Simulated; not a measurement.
# HgSe (F-43m): a series of runs

The runs below take HgSe through relaxation of cell and atoms, with RPBE+D4, revPBE+D3(BJ).

All numbers are computed with an electronic-structure code; they aren't measurements. Logs are shortened: lines on timing, memory, paths and dates and some standing lists are left out, and cuts for length are marked.

## 1. The structure

It takes space group F-43m (No. 216, cubic). Conventional cell: a = 6.078 Å, b = 6.078 Å, c = 6.078 Å, α = 90.00°, β = 90.00°, γ = 90.00°. Around Hg (site symmetry -43m) lie 4 Se at 2.63 Å. Around Se (site symmetry -43m) lie 4 Hg at 2.63 Å.

## 2. Relaxation of cell and atoms, RPBE+D4

The input, input.yaml:

```yaml
crystal:
  lattice:
    - [0.0, 3.039, 3.039]
    - [3.039, 0.0, 3.039]
    - [3.039, 3.039, 0.0]
  atoms:
    - { symbol: Hg, position: [0.0, 0.0, 0.0] }
    - { symbol: Se, position: [0.75, 0.75, 0.75] }
hamiltonian:
  xc: rpbe
  pseudopotentials: { kind: paw }
  dispersion: d4
kpoints:
  mp_grid: { grid: [8, 8, 8] }
scf:
  occupations: { method: fermi_dirac, width: 0.05 }
output:
  forces: true
  stress: true
relax:
  f_tol: 0.01
  max_steps: 40
  cell: { stress_tol: 0.05 }
```

Potentials or basis: built-in PAW.

On the command line:

```
$ dft run input.yaml --threads 2 --pin off --max-ram 5632MiB --backend cpu --events-out ev --progress --plain --runs-dir out
```

The log of the run:

```text
Warning: RAYON_NUM_THREADS=2 ignored (pool sized by the plan → 2); use --threads N
Engine: dft, x86_64-unknown-linux-gnu
Pseudopotentials: kind: paw
Pseudopotential: Hg, paw, valence charge 20, recommended cutoff 420 eV (normal), Hg.paw
Pseudopotential: Se, paw, valence charge 16, recommended cutoff 420 eV (normal), Se.paw
Functional definition: RPBE
  parameter kappa = 0.804
  parameter beta = 0.06672455060314922
  exchange = rpbe_x(kappa = kappa, mu = beta*pi^2/3)
  correlation = pbe_c(beta = beta)
Crystal: 2 atoms, lattice volume = 56.133 Å³
Basis set: ecut = 420 eV, 1067 PW (Γ), exchange–correlation on 60×60×60 points (8 copies of the dense FFT grid, shifted against one another)
Bands: 22, of which v1, the nominal top of the filled ones, is band 18 counted from 1 (17 counted from 0)
Symmetry: 24 space group operations
Space group: F-43m (ITA 216), of the structure as read, at distance tolerance 3.8e-5 Å
k-points: 29 of 512 (time reversal used)
Non-local potential: Hg, projectors of the file, l = 0: 3, l = 1: 2, l = 2: 2, l = 3: 1
Non-local potential: Se, projectors of the file, l = 0: 2, l = 1: 2, l = 2: 3, l = 3: 1
PAW form: soft (Blöchl's): semilocal exchange-correlation on the pseudo side does not see the compensation charge
PAW frozen core: Hg, regenerated for the run's functional, and the local potential with it (the file was generated under x = pbe(κ = 0.804, μ = 0.2195149727645171), c = pbe(β = 0.06672455060314922))
PAW frozen core: Se, regenerated for the run's functional, and the local potential with it (the file was generated under x = pbe(κ = 0.804, μ = 0.2195149727645171), c = pbe(β = 0.06672455060314922))
PAW one-centre angular grid: Hg, 590 points (default); XC on 64 Gauss nodes
PAW one-centre angular grid: Se, 590 points (default); XC on 64 Gauss nodes
Initial density: superposition of atomic densities (neutral atoms: chi_scale 0, normalization atom), corrected by the library's trained network
Initial wavefunctions: pseudopotential atomic-orbital guess
Functional: x = rpbe, c = pbe(β = 0.06672455060314922)
SCF iter   1: F=—  HF=-19304.781766 eV  |F-HF|=—  |Δ(HF+E_count)|=         —  Δρ=2.29e-3  dr2=3.02e-3  ethr=1.77e-3  ⟨swp⟩=6.0  Hψ=2768  notcnv=0
preconditioner: auto → none  [insulator: Δε(μ)=0.681 eV  Ē_g=11.449 eV  σ=0.050 eV  W_gap=0.75  n_scr=14 (ndim 8)  ℏωp=21.0 eV  f_vac=0.193  D(μ)=0.06/eV (n_scr^D=0)  ε∞_Penn≈4.4]
SCF iter   2: F=—  HF=-19304.782037 eV  |F-HF|=—  |Δ(HF+E_count)|=   2.71e-4  Δρ=9.59e-4  dr2=4.16e-4  ethr=8.39e-6  ⟨swp⟩=2.4  Hψ=1203  notcnv=0
SCF iter   3: F=—  HF=-19304.782002 eV  |F-HF|=—  |Δ(HF+E_count)|=   3.51e-5  Δρ=4.37e-4  dr2=5.97e-5  ethr=1.16e-6  ⟨swp⟩=2.0  Hψ=951  notcnv=0
SCF iter   4: F=—  HF=-19304.782045 eV  |F-HF|=—  |Δ(HF+E_count)|=   4.29e-5  Δρ=1.03e-4  dr2=6.44e-6  ethr=1.66e-7  ⟨swp⟩=2.2  Hψ=886  notcnv=0
SCF iter   5: F=—  HF=-19304.782047 eV  |F-HF|=—  |Δ(HF+E_count)|=   2.09e-6  Δρ=2.09e-5  dr2=1.54e-7  ethr=1.79e-8  ⟨swp⟩=2.0  Hψ=1045  notcnv=0
SCF iter   6: F=-19304.782047 eV  HF=-19304.782047 eV  |F-HF|=4.74e-8  |Δ(HF+E_count)|=   2.34e-7  Δρ=7.35e-6  dr2=1.48e-8  ethr=2.78e-10  ⟨swp⟩=4.2  Hψ=2079  notcnv=0
SCF 1 converged in 6 iterations: F = -19304.782047 eV  dr2 = 1.48e-8
relax step   1: F+E_penalty+E_count = -19304.78204688 eV  Δ(F+E_penalty+E_count) = +0.000e0 eV  max|allowed force component| = 7.864e-17 eV/Å  Δτ_max = 0.0000 Å  P = +2.444 GPa  Ω = 56.133 Å³  (6 SCF iters, dr2 threshold 1.00e-7 eV, accepted)
Crystal: 2 atoms, lattice volume = 59.517 Å³
Basis set: ecut = 420 eV, 1211 PW (Γ), exchange–correlation on 60×60×60 points (8 copies of the dense FFT grid, shifted against one another)
Initial density: handed on by an earlier stage of this run
Initial wavefunctions: those handed on with the density
iter 1 solved again at ethr=1.56e-6 eV; its pass at ethr=3.10e-3 eV (dr2=5.62e-4 eV) is discarded
SCF iter   1: F=—  HF=-19304.799884 eV  |F-HF|=—  |Δ(HF+E_count)|=         —  Δρ=1.39e-3  dr2=7.33e-4  ethr=1.56e-6  ⟨swp⟩=2.0  Hψ=4021  notcnv=0
preconditioner: auto → none  [insulator: Δε(μ)=0.639 eV  Ē_g=11.150 eV  σ=0.050 eV  W_gap=0.78  n_scr=14 (ndim 8)  ℏωp=20.4 eV  f_vac=0.217  D(μ)=0.07/eV (n_scr^D=0)  ε∞_Penn≈4.4]
SCF iter   2: F=—  HF=-19304.799894 eV  |F-HF|=—  |Δ(HF+E_count)|=   1.00e-5  Δρ=5.65e-4  dr2=1.33e-4  ethr=1.56e-6  ⟨swp⟩=2.0  Hψ=833  notcnv=0
SCF iter   3: F=—  HF=-19304.799966 eV  |F-HF|=—  |Δ(HF+E_count)|=   7.22e-5  Δρ=2.29e-4  dr2=3.15e-5  ethr=3.70e-7  ⟨swp⟩=2.0  Hψ=894  notcnv=0
SCF iter   4: F=—  HF=-19304.799970 eV  |F-HF|=—  |Δ(HF+E_count)|=   3.52e-6  Δρ=5.21e-5  dr2=1.73e-6  ethr=8.74e-8  ⟨swp⟩=2.0  Hψ=877  notcnv=0
SCF iter   5: F=-19304.799971 eV  HF=-19304.799970 eV  |F-HF|=3.25e-7  |Δ(HF+E_count)|=   7.09e-7  Δρ=1.63e-5  dr2=1.10e-7  ethr=5.56e-10  ⟨swp⟩=3.1  Hψ=2812  notcnv=0
SCF 2 converged in 5 iterations: F = -19304.799971 eV  dr2 = 1.10e-7
relax step   2: F+E_penalty+E_count = -19304.79997079 eV  Δ(F+E_penalty+E_count) = -1.792e-2 eV  max|allowed force component| = 6.476e-17 eV/Å  Δτ_max = 0.0000 Å  P = -0.515 GPa  Ω = 59.517 Å³  energy of the carried Pulay correction = -6.114e-4 eV  (5 SCF iters, dr2 threshold 2.00e-7 eV, accepted)
Crystal: 2 atoms, lattice volume = 58.899 Å³
Basis set: ecut = 420 eV, 1139 PW (Γ), exchange–correlation on 60×60×60 points (8 copies of the dense FFT grid, shifted against one another)
iter 1 solved again at ethr=1.64e-7 eV; its pass at ethr=3.10e-3 eV (dr2=5.90e-5 eV) is discarded
SCF iter   1: F=—  HF=-19304.801174 eV  |F-HF|=—  |Δ(HF+E_count)|=         —  Δρ=2.41e-4  dr2=2.09e-5  ethr=1.64e-7  ⟨swp⟩=3.6  Hψ=3879  notcnv=0
preconditioner: auto → none  [insulator: Δε(μ)=0.642 eV  Ē_g=11.187 eV  σ=0.050 eV  W_gap=0.77  n_scr=14 (ndim 8)  ℏωp=20.5 eV  f_vac=0.210  D(μ)=0.07/eV (n_scr^D=0)  ε∞_Penn≈4.4]
SCF iter   2: F=—  HF=-19304.801174 eV  |F-HF|=—  |Δ(HF+E_count)|=   7.65e-7  Δρ=9.74e-5  dr2=3.63e-6  ethr=5.80e-8  ⟨swp⟩=2.0  Hψ=790  notcnv=0
SCF iter   3: F=—  HF=-19304.801175 eV  |F-HF|=—  |Δ(HF+E_count)|=   8.84e-7  Δρ=3.69e-5  dr2=6.95e-7  ethr=1.01e-8  ⟨swp⟩=2.0  Hψ=881  notcnv=0
SCF iter   4: F=-19304.801175 eV  HF=-19304.801175 eV  |F-HF|=2.43e-8  |Δ(HF+E_count)|=   2.08e-8  Δρ=8.56e-6  dr2=4.87e-8  ethr=5.56e-10  ⟨swp⟩=4.8  Hψ=2401  notcnv=0
SCF 3 converged in 4 iterations: F = -19304.801175 eV  dr2 = 4.87e-8
relax step   3: F+E_penalty+E_count = -19304.80117527 eV  Δ(F+E_penalty+E_count) = -1.204e-3 eV  max|allowed force component| = 8.789e-17 eV/Å  Δτ_max = 0.0000 Å  P = -0.049 GPa  Ω = 58.899 Å³  energy of the carried Pulay correction = -5.025e-4 eV  (4 SCF iters, dr2 threshold 2.00e-7 eV, accepted)
Initial wavefunctions: pseudopotential atomic-orbital guess (no wavefunctions were taken with the density)
iter 1 solved again at ethr=1.47e-7 eV; its pass at ethr=3.10e-3 eV (dr2=5.30e-5 eV) is discarded
SCF iter   1: F=—  HF=-19304.788183 eV  |F-HF|=—  |Δ(HF+E_count)|=         —  Δρ=6.25e-4  dr2=1.08e-5  ethr=1.47e-7  ⟨swp⟩=3.0  Hψ=4388  notcnv=0
preconditioner: auto → none  [insulator: Δε(μ)=0.645 eV  Ē_g=11.193 eV  σ=0.050 eV  W_gap=0.77  n_scr=14 (ndim 8)  ℏωp=20.5 eV  f_vac=0.211  D(μ)=0.07/eV (n_scr^D=0)  ε∞_Penn≈4.4]
SCF iter   2: F=—  HF=-19304.798011 eV  |F-HF|=—  |Δ(HF+E_count)|=   9.83e-3  Δρ=3.14e-4  dr2=2.85e-6  ethr=2.99e-8  ⟨swp⟩=2.2  Hψ=974  notcnv=0
SCF iter   3: F=—  HF=-19304.800550 eV  |F-HF|=—  |Δ(HF+E_count)|=   2.54e-3  Δρ=1.70e-4  dr2=8.16e-7  ethr=7.93e-9  ⟨swp⟩=2.1  Hψ=903  notcnv=0
SCF iter   4: F=—  HF=-19304.801611 eV  |F-HF|=—  |Δ(HF+E_count)|=   1.06e-3  Δρ=2.19e-5  dr2=2.42e-8  ethr=2.27e-9  ⟨swp⟩=2.4  Hψ=911  notcnv=0
SCF iter   5: F=—  HF=-19304.801629 eV  |F-HF|=—  |Δ(HF+E_count)|=   1.77e-5  Δρ=3.04e-6  dr2=7.17e-9  ethr=6.72e-11  ⟨swp⟩=2.6  Hψ=1063  notcnv=0
SCF iter   6: F=—  HF=-19304.801629 eV  |F-HF|=—  |Δ(HF+E_count)|=   9.74e-9  Δρ=1.11e-6  dr2=8.36e-10  ethr=1.99e-11  ⟨swp⟩=2.9  Hψ=1109  notcnv=0
SCF iter   7: F=—  HF=-19304.801629 eV  |F-HF|=—  |Δ(HF+E_count)|=   2.64e-9  Δρ=2.32e-7  dr2=3.49e-11  ethr=2.32e-12  ⟨swp⟩=2.1  Hψ=886  notcnv=0
SCF iter   8: F=-19304.801629 eV  HF=-19304.801629 eV  |F-HF|=2.91e-11  |Δ(HF+E_count)|=  6.91e-10  Δρ=7.67e-8  dr2=7.59e-12  ethr=1.00e-12  ⟨swp⟩=6.1  Hψ=2674  notcnv=0
SCF 4 converged in 8 iterations: F = -19304.801629 eV  dr2 = 7.59e-12
relax step   4: F+E_penalty+E_count = -19304.80162906 eV  Δ(F+E_penalty+E_count) = -4.538e-4 eV  max|allowed force component| = 8.327e-17 eV/Å  Δτ_max = 0.0000 Å  P = -0.055 GPa  Ω = 58.899 Å³  stress off target by 5.54e-2 GPa  SCF on the basis re-selected at this cell (its energy is not comparable with the rows above)  (8 SCF iters)
basis re-selected at this cell: Δ(F+E_penalty+E_count) = -4.538e-4 eV, ΔP = -0.007 GPa vs the last step (what re-selecting the basis moved, of the pressure what is left beyond the Pulay correction that the steps carried, after the strain that the cell walked since its last selection, with what the two solves' SCF thresholds leave and, on support functions, any second-order correction that the steps lacked; it is no measure of the basis error at this ecutwfc). This SCF's stress stands 5.54e-2 GPa from its target on what of the cell is left free (relax.cell.stress_tol is 5.00e-2 GPa) and its largest allowed force component is 8.33e-17 eV/Å (relax.f_tol is 1.00e-2 eV/Å): not within both, so this SCF does not close the relaxation
Crystal: 2 atoms, lattice volume = 58.827 Å³
iter 1 solved again at ethr=2.50e-9 eV; its pass at ethr=3.10e-3 eV (dr2=8.99e-7 eV) is discarded
SCF iter   1: F=—  HF=-19304.801651 eV  |F-HF|=—  |Δ(HF+E_count)|=         —  Δρ=2.88e-5  dr2=3.00e-7  ethr=2.50e-9  ⟨swp⟩=2.9  Hψ=3407  notcnv=0
preconditioner: auto → none  [insulator: Δε(μ)=0.644 eV  Ē_g=11.194 eV  σ=0.050 eV  W_gap=0.77  n_scr=14 (ndim 8)  ℏωp=20.5 eV  f_vac=0.209  D(μ)=0.07/eV (n_scr^D=0)  ε∞_Penn≈4.4]
SCF iter   2: F=—  HF=-19304.801654 eV  |F-HF|=—  |Δ(HF+E_count)|=   2.71e-6  Δρ=1.17e-5  dr2=5.48e-8  ethr=8.33e-10  ⟨swp⟩=2.0  Hψ=821  notcnv=0
SCF iter   3: F=—  HF=-19304.801654 eV  |F-HF|=—  |Δ(HF+E_count)|=   2.62e-8  Δρ=4.95e-6  dr2=1.31e-8  ethr=1.52e-10  ⟨swp⟩=2.0  Hψ=878  notcnv=0
SCF iter   4: F=-19304.801654 eV  HF=-19304.801654 eV  |F-HF|=1.38e-10  |Δ(HF+E_count)|=  6.73e-10  Δρ=1.03e-6  dr2=6.87e-10  ethr=2.13e-11  ⟨swp⟩=4.1  Hψ=2189  notcnv=0
SCF 5 converged in 4 iterations: F = -19304.801654 eV  dr2 = 6.87e-10
relax step   5: F+E_penalty+E_count = -19304.80165409 eV  Δ(F+E_penalty+E_count) = -2.503e-5 eV  max|allowed force component| = 7.864e-17 eV/Å  Δτ_max = 0.0000 Å  P = +0.001 GPa  Ω = 58.827 Å³  energy of the carried Pulay correction = +1.275e-5 eV  (4 SCF iters, dr2 threshold 7.68e-9 eV, accepted)
iter 1 solved again at ethr=1.08e-7 eV; its pass at ethr=3.10e-3 eV (dr2=3.89e-5 eV) is discarded
SCF iter   1: F=—  HF=-19304.801645 eV  |F-HF|=—  |Δ(HF+E_count)|=         —  Δρ=1.44e-6  dr2=9.34e-10  ethr=1.08e-7  ⟨swp⟩=3.0  Hψ=4409  notcnv=0
eigensolver tolerance schedule: the retry pair's looser diagonalisation over-reported the residual by 41684.95 of it (diagonalisation noise at an unbounded share of the residual, at the tolerance the schedule requests for it); recorded, not acted on — ethr = c·dr2/N_el stays at c = 1.0e-1
SCF iter   2: F=—  HF=-19304.801649 eV  |F-HF|=—  |Δ(HF+E_count)|=   4.51e-6  Δρ=6.23e-7  dr2=2.40e-10  ethr=2.60e-12  ⟨swp⟩=3.1  Hψ=1553  notcnv=0
SCF iter   3: F=—  HF=-19304.801649 eV  |F-HF|=—  |Δ(HF+E_count)|=  6.91e-11  Δρ=3.95e-7  dr2=4.67e-11  ethr=1.00e-12  ⟨swp⟩=2.2  Hψ=780  notcnv=0
SCF iter   4: F=-19304.801649 eV  HF=-19304.801649 eV  |F-HF|=7.28e-12  |Δ(HF+E_count)|=  1.46e-10  Δρ=1.17e-7  dr2=7.14e-12  ethr=1.00e-12  ⟨swp⟩=6.0  Hψ=2750  notcnv=0
SCF 6 converged in 4 iterations: F = -19304.801649 eV  dr2 = 7.14e-12
relax step   6: F+E_penalty+E_count = -19304.80164920 eV  Δ(F+E_penalty+E_count) = +4.892e-6 eV  max|allowed force component| = 6.939e-17 eV/Å  Δτ_max = 0.0000 Å  P = +0.001 GPa  Ω = 58.827 Å³  stress off target by 1.34e-3 GPa  SCF on the basis re-selected at this cell (its energy is not comparable with the rows above)  (4 SCF iters)
basis re-selected at this cell: Δ(F+E_penalty+E_count) = +4.892e-6 eV, ΔP = -0.000 GPa vs the last step (what re-selecting the basis moved, of the pressure what is left beyond the Pulay correction that the steps carried, after the strain that the cell walked since its last selection, with what the two solves' SCF thresholds leave and, on support functions, any second-order correction that the steps lacked; it is no measure of the basis error at this ecutwfc). This SCF's stress stands 1.34e-3 GPa from its target on what of the cell is left free (relax.cell.stress_tol is 5.00e-2 GPa) and its largest allowed force component is 6.94e-17 eV/Å (relax.f_tol is 1.00e-2 eV/Å): within both
SCF converged after 4 iterations
Free energy (F): -19304.801649 eV
Harris-Foulkes:  -19304.801649 eV  (|F-HF|=7.28e-12)
Internal energy: -19304.801005 eV  (E = F + TS)
E sigma→0 (E₀):  -19304.801327 eV
Entropy (-TS):   -0.000644 eV (-0.322 meV/atom)
Fermi energy:    8.313321 eV
--- Per-component energies (eV) ---
  E_band       = -885.268153
  E_kinetic    = 721.487426
  E_local      = -5883.991118  (includes V_loc(G=0)·N_el)
  E_nonlocal   = -524.837027
  E_hartree    = 2690.489387
  E_xc         = -324.699724
  E_vxc        = -359.685345  (∫ρ·V_xc dr)
  E_paw        = -11875.586416  (= ΣΔE_a)
  E_vpaw       = -219.221417  (= ΣTr[D̂ρ^β])
  E_aug_tail   = 0.000363  (compensation charges beyond the density's cutoff)
  E_ewald      = -4106.122375
  E_disp       = -1.209528  (pairwise vdW)
  E_core_change = -0.331993  (= ΣΔE_core)
  E_smearing   = -0.000644  (= −TS)
  E_closure    = 0.000000  (closes the sum)
  Σ components = -19304.801649   (vs F -19304.801649, Δ=0.00e0)
--- Forces (eV/Å), atoms counted from 1 ---
  atom   1  Hg    -0.00000000     0.00000000     0.00000000
  atom   2  Se     0.00000000    -0.00000000    -0.00000000
  max |Σ_I F_I| component: 3.70e-17 eV/Å
--- Stress (GPa, compression-positive) ---
        0.001335      -0.000000      -0.000000
       -0.000000       0.001335       0.000000
       -0.000000       0.000000       0.001335
  P = ⅓ Tr σ = 0.0013 GPa (0.013 kbar)
--- Relaxed structure (4 steps of the walk, 4 accepted, 2 SCFs on fresh bases) ---
  F+E_penalty+E_count = -19304.80164920 eV   max|allowed force component| = 6.939e-17 eV/Å   (the final SCF, on the basis selected at the relaxed cell)
  cell:  # Å, volume = 58.8266 Å³
    - [3.1591306603952654e-33, 3.0868438714610114, 3.0868438714610114]
    - [3.0868438714610114, -4.9934645922376774e-33, 3.0868438714610114]
    - [3.0868438714610114, 3.0868438714610114, -6.114446439474709e-33]
  atoms:
    - { symbol: Hg, position: [2.9785688511418252e-33, -2.11246017811477e-33, -2.4082046030508374e-33] }
    - { symbol: Se, position: [0.7500000000000001, 0.7500000000000001, 0.7500000000000001] }
```

It took 26 s on 2 threads of Intel Xeon at 2.50GHz (Skylake/Cascade Lake), shared host; peak memory 0.39 GiB.

Results:

* Free energy: -19304.8016 eV
* Relaxed volume: 29.41 Å³/atom
* Relaxed cell: a = 4.365 Å, b = 4.365 Å, c = 4.365 Å, α = 60.00°, β = 60.00°, γ = 60.00°
* Space group after relaxing (to 0.05 Å): F-43m (No. 216)
* Energy gained by relaxing: 9.8 meV/atom
* Ionic steps: 6
* Pressure after relaxing: 0.0 GPa

Step by step:
```csv
step,energy change (eV),largest force (eV/Å),volume (Å³)
1,0.0000,0.0000,56.13
2,-0.0179,0.0000,59.52
3,-0.0191,0.0000,58.90
4,-0.0196,0.0000,58.90
5,-0.0196,0.0000,58.83
6,-0.0196,0.0000,58.83
```

Final structure:
```
CELL_PARAMETERS angstrom
0.00000 3.08684 3.08684
3.08684 0.00000 3.08684
3.08684 3.08684 0.00000
ATOMIC_POSITIONS crystal
Hg 0.00000 0.00000 0.00000
Se 0.75000 0.75000 0.75000
```

Caveat: the plane-wave basis is chosen anew once the cell has moved, so the energies of steps on either side of that aren't comparable; the PAW data sets come from PBE, with cores solved anew for the run's functional, which leaves a small shift of forces and pressure. Spin-orbit coupling is left out, which matters for the levels of Hg.

(Continued in part 2 of 2.)
